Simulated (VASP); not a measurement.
# MnRh (P4/mmm) in VASP: further runs, part 4 of 8

VASP 6.6.1. Earlier steps stand in the parts before.

### Step 38. Equation of state, PBE, collinear spin, ferromagnetic start, 14.16 Å³/atom

INCAR

```
PREC     = Accurate       # precision mode
ENCUT    = 460            # plane-wave cutoff, eV
EDIFF    = 1E-6           # SCF threshold, eV
ISMEAR   = 1              # smearing method
SIGMA    = 0.4            # smearing width, eV
LREAL    = False          # projectors in reciprocal space
LASPH    = True           # aspherical terms in the spheres
NELM     = 100            # most SCF steps
ALGO     = Normal         # electronic algorithm
ISIF     = 2              # what is computed and relaxed
LWAVE    = False          # write WAVECAR
LCHARG   = False          # write CHGCAR
ISPIN    = 2              # spin polarisation
MAGMOM   = 0.6 4          # initial moments
LORBIT   = 11             # projections on sites
LMAXMIX  = 4              # l up to which the mixer works
GGA      = PE             # functional
ADDGRID  = False
```

KPOINTS

```
Automatic mesh
0
Gamma
  6 6 5
```

POSCAR

```
MnRh
1.0
    2.8064455945      0.0000000000      0.0000000000
    0.0000000000      2.8064455945      0.0000000000
    0.0000000000      0.0000000000      3.5952498172
Rh Mn
1 1
Direct
    0.5000000000      0.5000000000      0.5000000000
    0.0000000000      0.0000000000      0.0000000000
```

Command:

```bash
$ cat potpaw_PBE.64/Rh_pv/POTCAR potpaw_PBE.64/Mn_pv/POTCAR > POTCAR
$ mpirun -np 1 vasp_std > vasp.out
```

Run time: 22 s. Hardware: 1 thread of Intel Xeon Platinum 8488C (Sapphire Rapids), shared host; peak memory 0.15 GiB.

The run converged, but some of its settings lie outside the range that counts as converged, so its numbers aren't taken as properties of the crystal.

Results:

```yaml
Free_energy: -16.4159 eV
Pressure: -4.1 GPa
Band_gap_on_the_k_mesh: none (metal or under the smearing width)
Net_moment: 3.55 μB per cell
Site_moments: Rh +0.07; Mn +3.37 μB
Valence_electrons_inside_the_program's_atomic_spheres: Rh 13.80; Mn 11.55
```

Caveat: the k mesh is coarse (spacing up to 0.37 Å⁻¹), so the values aren't converged.

### Step 39. Equation of state, PBE, collinear spin, ferromagnetic start, 13.33 Å³/atom

Edit INCAR of step 38 so:

```diff
@@ -4,3 +4,3 @@
 ISMEAR   = 1              # smearing method
-SIGMA    = 0.4            # smearing width, eV
+SIGMA    = 0.2            # smearing width, eV
 LREAL    = False          # projectors in reciprocal space
```

KPOINTS is that of step 38.

POSCAR

```
MnRh
1.0
    2.7508577344      0.0000000000      0.0000000000
    0.0000000000      2.7508577344      0.0000000000
    0.0000000000      0.0000000000      3.5240379453
Rh Mn
1 1
Direct
    0.5000000000      0.5000000000      0.5000000000
    0.0000000000      0.0000000000      0.0000000000
```

Potentials or basis: VASP PAW PBE potentials, release 64 (Rh_pv, Mn_pv).

Command:

```bash
$ cat potpaw_PBE.64/Rh_pv/POTCAR potpaw_PBE.64/Mn_pv/POTCAR > POTCAR
$ mpirun -np 1 vasp_std > vasp.out
```

Wall time 35 s (1 thread of Intel Xeon Platinum 8488C (Sapphire Rapids), shared host); peak memory 0.15 GiB.

These settings aren't checked as converged: the numbers below hold their error.

What came out:

- Free energy: -16.4189 eV
- Pressure: 4.6 GPa
- Band gap on the k mesh: none (metal or under the smearing width)
- Net moment: 3.20 μB per cell
- Site moments: Rh +0.03; Mn +3.08 μB
- Valence electrons inside the program's atomic spheres: Rh 13.87; Mn 11.64

Caveat: the k mesh is coarse (spacing up to 0.38 Å⁻¹), so the values aren't converged.

### Step 40. Equation of state, PBE, collinear spin, ferromagnetic start, 14.16 Å³/atom

INCAR is that of step 39.

KPOINTS is that of step 39.

POSCAR

```
MnRh
1.0
    2.8064455945      0.0000000000      0.0000000000
    0.0000000000      2.8064455945      0.0000000000
    0.0000000000      0.0000000000      3.5952498172
Rh Mn
1 1
Direct
    0.5000000000      0.5000000000      0.5000000000
    0.0000000000      0.0000000000      0.0000000000
```

Command:

```bash
$ cat potpaw_PBE.64/Rh_pv/POTCAR potpaw_PBE.64/Mn_pv/POTCAR > POTCAR
$ mpirun -np 1 vasp_std > vasp.out
```

It took 24 s on 1 thread of Intel Xeon Platinum 8488C (Sapphire Rapids), shared host; peak memory 0.15 GiB.

These settings aren't checked as converged: the numbers below hold their error.

Results:

```
Free energy                                           : -16.4161 eV
Pressure                                              : -5.1 GPa
Band gap on the k mesh                                : none (metal or under the smearing width)
Net moment                                            : 3.43 μB per cell
Site moments                                          : Rh +0.02; Mn +3.30 μB
Valence electrons inside the program's atomic spheres : Rh 13.79; Mn 11.55
```

Caveat: the k mesh is coarse (spacing up to 0.37 Å⁻¹), so the values aren't converged.

### Step 41. Equation of state, PBE, collinear spin, ferromagnetic start, 13.33 Å³/atom

Edit INCAR of step 40 so:

```diff
@@ -4,3 +4,3 @@
 ISMEAR   = 1              # smearing method
-SIGMA    = 0.2            # smearing width, eV
+SIGMA    = 0.05           # smearing width, eV
 LREAL    = False          # projectors in reciprocal space
```

KPOINTS is that of step 40.

POSCAR

```
MnRh
1.0
    2.7508577344      0.0000000000      0.0000000000
    0.0000000000      2.7508577344      0.0000000000
    0.0000000000      0.0000000000      3.5240379453
Rh Mn
1 1
Direct
    0.5000000000      0.5000000000      0.5000000000
    0.0000000000      0.0000000000      0.0000000000
```

Command:

```bash
$ cat potpaw_PBE.64/Rh_pv/POTCAR potpaw_PBE.64/Mn_pv/POTCAR > POTCAR
$ mpirun -np 1 vasp_std > vasp.out
```

Wall time 24 s (1 thread of Intel Xeon Platinum 8488C (Sapphire Rapids), shared host); peak memory 0.15 GiB.

These settings aren't checked as converged: the numbers below hold their error.

Results:

* Free energy: -16.4216 eV
* Pressure: 4.8 GPa
* Band gap on the k mesh: none (metal or under the smearing width)
* Net moment: 3.23 μB per cell
* Site moments: Rh +0.04; Mn +3.09 μB
* Valence electrons inside the program's atomic spheres: Rh 13.87; Mn 11.64

Caveat: the k mesh is coarse (spacing up to 0.38 Å⁻¹), so the values aren't converged.

### Step 42. Equation of state, PBE, collinear spin, ferromagnetic start, 14.16 Å³/atom

INCAR is that of step 41.

KPOINTS is that of step 41.

POSCAR

```
MnRh
1.0
    2.8064455945      0.0000000000      0.0000000000
    0.0000000000      2.8064455945      0.0000000000
    0.0000000000      0.0000000000      3.5952498172
Rh Mn
1 1
Direct
    0.5000000000      0.5000000000      0.5000000000
    0.0000000000      0.0000000000      0.0000000000
```

Potentials or basis: VASP PAW PBE potentials, release 64 (Rh_pv, Mn_pv).

Command:

```bash
$ cat potpaw_PBE.64/Rh_pv/POTCAR potpaw_PBE.64/Mn_pv/POTCAR > POTCAR
$ mpirun -np 1 vasp_std > vasp.out
```

It took 36 s on 1 thread of Intel Xeon Platinum 8488C (Sapphire Rapids), shared host; peak memory 0.15 GiB.

These settings aren't checked as converged: the numbers below hold their error.

What came out:

```
Free energy                                           : -16.4171 eV
Pressure                                              : -5.6 GPa
Band gap on the k mesh                                : none (metal or under the smearing width)
Net moment                                            : 3.36 μB per cell
Site moments                                          : Rh -0.00; Mn +3.26 μB
Valence electrons inside the program's atomic spheres : Rh 13.79; Mn 11.55
```

Caveat: the k mesh is coarse (spacing up to 0.37 Å⁻¹), so the values aren't converged.

### Step 43. Equation of state, PBE, collinear spin, ferromagnetic start, 13.33 Å³/atom

Edit INCAR of step 42 so:

```diff
@@ -4,3 +4,3 @@
 ISMEAR   = 1              # smearing method
-SIGMA    = 0.05           # smearing width, eV
+SIGMA    = 0.02           # smearing width, eV
 LREAL    = False          # projectors in reciprocal space
```

KPOINTS is that of step 42.

POSCAR

```
MnRh
1.0
    2.7508577344      0.0000000000      0.0000000000
    0.0000000000      2.7508577344      0.0000000000
    0.0000000000      0.0000000000      3.5240379453
Rh Mn
1 1
Direct
    0.5000000000      0.5000000000      0.5000000000
    0.0000000000      0.0000000000      0.0000000000
```

Command:

```bash
$ cat potpaw_PBE.64/Rh_pv/POTCAR potpaw_PBE.64/Mn_pv/POTCAR > POTCAR
$ mpirun -np 1 vasp_std > vasp.out
```

It took 20 s on 1 thread of Intel Xeon Platinum 8488C (Sapphire Rapids), shared host; peak memory 0.15 GiB.

The run converged, but some of its settings lie outside the range that counts as converged, so its numbers aren't taken as properties of the crystal.

Results:

* Free energy: -16.4214 eV
* Pressure: 4.7 GPa
* Band gap on the k mesh: none (metal or under the smearing width)
* Net moment: 3.23 μB per cell
* Site moments: Rh +0.04; Mn +3.09 μB
* Valence electrons inside the program's atomic spheres: Rh 13.87; Mn 11.64

Caveat: the k mesh is coarse (spacing up to 0.38 Å⁻¹), so the values aren't converged.

### Step 44. Equation of state, PBE, collinear spin, ferromagnetic start, 14.16 Å³/atom

INCAR is that of step 43.

KPOINTS is that of step 43.

POSCAR

```
MnRh
1.0
    2.8064455945      0.0000000000      0.0000000000
    0.0000000000      2.8064455945      0.0000000000
    0.0000000000      0.0000000000      3.5952498172
Rh Mn
1 1
Direct
    0.5000000000      0.5000000000      0.5000000000
    0.0000000000      0.0000000000      0.0000000000
```

Command:

```bash
$ cat potpaw_PBE.64/Rh_pv/POTCAR potpaw_PBE.64/Mn_pv/POTCAR > POTCAR
$ mpirun -np 1 vasp_std > vasp.out
```

Wall time 38 s (1 thread of Intel Xeon Platinum 8488C (Sapphire Rapids), shared host); peak memory 0.15 GiB.

The run converged, but some of its settings lie outside the range that counts as converged, so its numbers aren't taken as properties of the crystal.

What came out:

```yaml
Free_energy: -16.4170 eV
Pressure: -5.9 GPa
Band_gap_on_the_k_mesh: none (metal or under the smearing width)
Net_moment: 3.33 μB per cell
Site_moments: Rh -0.01; Mn +3.24 μB
Valence_electrons_inside_the_program's_atomic_spheres: Rh 13.79; Mn 11.55
```

Caveat: the k mesh is coarse (spacing up to 0.37 Å⁻¹), so the values aren't converged.

### Step 45. Equation of state, PBE, collinear spin, ferromagnetic start, 13.33 Å³/atom

Edit INCAR of step 44 so:

```diff
@@ -1,2 +1,2 @@
-PREC     = Accurate       # precision mode
+PREC     = Low            # precision mode
 ENCUT    = 460            # plane-wave cutoff, eV
@@ -4,3 +4,3 @@
 ISMEAR   = 1              # smearing method
-SIGMA    = 0.02           # smearing width, eV
+SIGMA    = 0.1            # smearing width, eV
 LREAL    = False          # projectors in reciprocal space
```

KPOINTS is that of step 44.

POSCAR

```
MnRh
1.0
    2.7508577344      0.0000000000      0.0000000000
    0.0000000000      2.7508577344      0.0000000000
    0.0000000000      0.0000000000      3.5240379453
Rh Mn
1 1
Direct
    0.5000000000      0.5000000000      0.5000000000
    0.0000000000      0.0000000000      0.0000000000
```

Potentials or basis: VASP PAW PBE potentials, release 64 (Rh_pv, Mn_pv).

Command:

```bash
$ cat potpaw_PBE.64/Rh_pv/POTCAR potpaw_PBE.64/Mn_pv/POTCAR > POTCAR
$ mpirun -np 1 vasp_std > vasp.out
```

Run time: 15 s. Hardware: 1 thread of Intel Xeon Platinum 8488C (Sapphire Rapids), shared host; peak memory 0.12 GiB.

The run converged, but some of its settings lie outside the range that counts as converged, so its numbers aren't taken as properties of the crystal.

Results:

```yaml
Free_energy: -16.4256 eV
Pressure: 4.9 GPa
Band_gap_on_the_k_mesh: none (metal or under the smearing width)
Net_moment: 3.21 μB per cell
Site_moments: Rh +0.04; Mn +3.08 μB
Valence_electrons_inside_the_program's_atomic_spheres: Rh 13.87; Mn 11.64
```

Caveat: the k mesh is coarse (spacing up to 0.38 Å⁻¹), so the values aren't converged.

### Step 46. Equation of state, PBE, collinear spin, ferromagnetic start, 14.16 Å³/atom

INCAR is that of step 45.

KPOINTS is that of step 45.

POSCAR

```
MnRh
1.0
    2.8064455945      0.0000000000      0.0000000000
    0.0000000000      2.8064455945      0.0000000000
    0.0000000000      0.0000000000      3.5952498172
Rh Mn
1 1
Direct
    0.5000000000      0.5000000000      0.5000000000
    0.0000000000      0.0000000000      0.0000000000
```

Command:

```bash
$ cat potpaw_PBE.64/Rh_pv/POTCAR potpaw_PBE.64/Mn_pv/POTCAR > POTCAR
$ mpirun -np 1 vasp_std > vasp.out
```

Wall time 14 s (1 thread of Intel Xeon Platinum 8488C (Sapphire Rapids), shared host); peak memory 0.12 GiB.

These settings aren't checked as converged: the numbers below hold their error.

What came out:

* Free energy: -16.4234 eV
* Pressure: -5.3 GPa
* Band gap on the k mesh: none (metal or under the smearing width)
* Net moment: 3.38 μB per cell
* Site moments: Rh -0.00; Mn +3.27 μB
* Valence electrons inside the program's atomic spheres: Rh 13.79; Mn 11.55

Caveat: the k mesh is coarse (spacing up to 0.37 Å⁻¹), so the values aren't converged.

### Step 47. Equation of state, PBE, collinear spin, ferromagnetic start, 13.33 Å³/atom

Edit INCAR of step 46 so:

```diff
@@ -1,2 +1,2 @@
-PREC     = Low            # precision mode
+PREC     = Normal         # precision mode
 ENCUT    = 460            # plane-wave cutoff, eV
```

KPOINTS is that of step 46.

POSCAR

```
MnRh
1.0
    2.7508577344      0.0000000000      0.0000000000
    0.0000000000      2.7508577344      0.0000000000
    0.0000000000      0.0000000000      3.5240379453
Rh Mn
1 1
Direct
    0.5000000000      0.5000000000      0.5000000000
    0.0000000000      0.0000000000      0.0000000000
```

Command:

```bash
$ cat potpaw_PBE.64/Rh_pv/POTCAR potpaw_PBE.64/Mn_pv/POTCAR > POTCAR
$ mpirun -np 1 vasp_std > vasp.out
```

Wall time 15 s (1 thread of Intel Xeon Platinum 8488C (Sapphire Rapids), shared host); peak memory 0.13 GiB.

These settings aren't checked as converged: the numbers below hold their error.

What came out:

```yaml
Free_energy: -16.4215 eV
Pressure: 4.6 GPa
Band_gap_on_the_k_mesh: none (metal or under the smearing width)
Net_moment: 3.21 μB per cell
Site_moments: Rh +0.04; Mn +3.08 μB
Valence_electrons_inside_the_program's_atomic_spheres: Rh 13.87; Mn 11.64
```

Caveat: the k mesh is coarse (spacing up to 0.38 Å⁻¹), so the values aren't converged.

### Step 48. Equation of state, PBE, collinear spin, ferromagnetic start, 14.16 Å³/atom

INCAR is that of step 47.

KPOINTS is that of step 47.

POSCAR

```
MnRh
1.0
    2.8064455945      0.0000000000      0.0000000000
    0.0000000000      2.8064455945      0.0000000000
    0.0000000000      0.0000000000      3.5952498172
Rh Mn
1 1
Direct
    0.5000000000      0.5000000000      0.5000000000
    0.0000000000      0.0000000000      0.0000000000
```

Potentials or basis: VASP PAW PBE potentials, release 64 (Rh_pv, Mn_pv).

Command:

```bash
$ cat potpaw_PBE.64/Rh_pv/POTCAR potpaw_PBE.64/Mn_pv/POTCAR > POTCAR
$ mpirun -np 1 vasp_std > vasp.out
```

Wall time 15 s (1 thread of Intel Xeon Platinum 8488C (Sapphire Rapids), shared host); peak memory 0.14 GiB.

The run converged, but some of its settings lie outside the range that counts as converged, so its numbers aren't taken as properties of the crystal.

Results:

| Item | Value |
| --- | --- |
| Free energy | -16.4168 eV |
| Pressure | -5.5 GPa |
| Band gap on the k mesh | none (metal or under the smearing width) |
| Net moment | 3.38 μB per cell |
| Site moments | Rh -0.00; Mn +3.27 μB |
| Valence electrons inside the program's atomic spheres | Rh 13.79; Mn 11.55 |

Caveat: the k mesh is coarse (spacing up to 0.37 Å⁻¹), so the values aren't converged.

### Step 49. Equation of state, PBE, collinear spin, ferromagnetic start, 13.33 Å³/atom

Edit INCAR of step 48 so:

```diff
@@ -1,2 +1,2 @@
-PREC     = Normal         # precision mode
+PREC     = Accurate       # precision mode
 ENCUT    = 460            # plane-wave cutoff, eV
@@ -5,3 +5,3 @@
 SIGMA    = 0.1            # smearing width, eV
-LREAL    = False          # projectors in reciprocal space
+LREAL    = Auto         
 LASPH    = True           # aspherical terms in the spheres
```

KPOINTS is that of step 48.

POSCAR

```
MnRh
1.0
    2.7508577344      0.0000000000      0.0000000000
    0.0000000000      2.7508577344      0.0000000000
    0.0000000000      0.0000000000      3.5240379453
Rh Mn
1 1
Direct
    0.5000000000      0.5000000000      0.5000000000
    0.0000000000      0.0000000000      0.0000000000
```

Command:

```bash
$ cat potpaw_PBE.64/Rh_pv/POTCAR potpaw_PBE.64/Mn_pv/POTCAR > POTCAR
$ mpirun -np 1 vasp_std > vasp.out
```

Wall time 45 s (1 thread of Intel Xeon Platinum 8488C (Sapphire Rapids), shared host); peak memory 0.15 GiB.

The run converged, but some of its settings lie outside the range that counts as converged, so its numbers aren't taken as properties of the crystal.

What came out:

```
Free energy                                           : -16.4228 eV
Pressure                                              : 4.6 GPa
Band gap on the k mesh                                : none (metal or under the smearing width)
Net moment                                            : 3.21 μB per cell
Site moments                                          : Rh +0.04; Mn +3.08 μB
Valence electrons inside the program's atomic spheres : Rh 13.87; Mn 11.64
```

Caveat: the k mesh is coarse (spacing up to 0.38 Å⁻¹), so the values aren't converged.

### Step 50. Equation of state, PBE, collinear spin, ferromagnetic start, 14.16 Å³/atom

INCAR is that of step 49.

KPOINTS is that of step 49.

POSCAR

```
MnRh
1.0
    2.8064455945      0.0000000000      0.0000000000
    0.0000000000      2.8064455945      0.0000000000
    0.0000000000      0.0000000000      3.5952498172
Rh Mn
1 1
Direct
    0.5000000000      0.5000000000      0.5000000000
    0.0000000000      0.0000000000      0.0000000000
```

Command:

```bash
$ cat potpaw_PBE.64/Rh_pv/POTCAR potpaw_PBE.64/Mn_pv/POTCAR > POTCAR
$ mpirun -np 1 vasp_std > vasp.out
```

It took 47 s on 1 thread of Intel Xeon Platinum 8488C (Sapphire Rapids), shared host; peak memory 0.15 GiB.

These settings aren't checked as converged: the numbers below hold their error.

What came out:

```
Free energy                                           : -16.4178 eV
Pressure                                              : -5.5 GPa
Band gap on the k mesh                                : none (metal or under the smearing width)
Net moment                                            : 3.38 μB per cell
Site moments                                          : Rh -0.00; Mn +3.27 μB
Valence electrons inside the program's atomic spheres : Rh 13.79; Mn 11.55
```

Caveat: the k mesh is coarse (spacing up to 0.37 Å⁻¹), so the values aren't converged.

### Step 51. Equation of state, PBE, collinear spin, ferromagnetic start, 13.33 Å³/atom

Edit INCAR of step 50 so:

```diff
@@ -2,6 +2,6 @@
 ENCUT    = 460            # plane-wave cutoff, eV
-EDIFF    = 1E-6           # SCF threshold, eV
+EDIFF    = 0.01           # SCF threshold, eV
 ISMEAR   = 1              # smearing method
 SIGMA    = 0.1            # smearing width, eV
-LREAL    = Auto         
+LREAL    = False          # projectors in reciprocal space
 LASPH    = True           # aspherical terms in the spheres
```

KPOINTS is that of step 50.

POSCAR

```
MnRh
1.0
    2.7508577344      0.0000000000      0.0000000000
    0.0000000000      2.7508577344      0.0000000000
    0.0000000000      0.0000000000      3.5240379453
Rh Mn
1 1
Direct
    0.5000000000      0.5000000000      0.5000000000
    0.0000000000      0.0000000000      0.0000000000
```

Potentials or basis: VASP PAW PBE potentials, release 64 (Rh_pv, Mn_pv).

Command:

```bash
$ cat potpaw_PBE.64/Rh_pv/POTCAR potpaw_PBE.64/Mn_pv/POTCAR > POTCAR
$ mpirun -np 1 vasp_std > vasp.out
```

Run time: 15 s. Hardware: 1 thread of Intel Xeon Platinum 8488C (Sapphire Rapids), shared host; peak memory 0.15 GiB.

The run converged, but some of its settings lie outside the range that counts as converged, so its numbers aren't taken as properties of the crystal.

Results:

```yaml
Free_energy: -16.4213 eV
Pressure: 5.9 GPa
Band_gap_on_the_k_mesh: none (metal or under the smearing width)
Net_moment: 3.20 μB per cell
Site_moments: Rh +0.04; Mn +3.08 μB
Valence_electrons_inside_the_program's_atomic_spheres: Rh 13.88; Mn 11.63
```

Caveat: the k mesh is coarse (spacing up to 0.38 Å⁻¹), so the values aren't converged.

### Step 52. Equation of state, PBE, collinear spin, ferromagnetic start, 14.16 Å³/atom

INCAR is that of step 51.

KPOINTS is that of step 51.

POSCAR

```
MnRh
1.0
    2.8064455945      0.0000000000      0.0000000000
    0.0000000000      2.8064455945      0.0000000000
    0.0000000000      0.0000000000      3.5952498172
Rh Mn
1 1
Direct
    0.5000000000      0.5000000000      0.5000000000
    0.0000000000      0.0000000000      0.0000000000
```

Command:

```bash
$ cat potpaw_PBE.64/Rh_pv/POTCAR potpaw_PBE.64/Mn_pv/POTCAR > POTCAR
$ mpirun -np 1 vasp_std > vasp.out
```

It took 15 s on 1 thread of Intel Xeon Platinum 8488C (Sapphire Rapids), shared host; peak memory 0.15 GiB.

These settings aren't checked as converged: the numbers below hold their error.

Results:

| Property | Result |
| --- | --- |
| Free energy | -16.4120 eV |
| Pressure | -5.7 GPa |
| Band gap on the k mesh | none (metal or under the smearing width) |
| Net moment | 3.31 μB per cell |
| Site moments | Rh +0.00; Mn +3.25 μB |
| Valence electrons inside the program's atomic spheres | Rh 13.79; Mn 11.54 |

Caveat: the k mesh is coarse (spacing up to 0.37 Å⁻¹), so the values aren't converged.

(Part 4 of 8 ends here.)
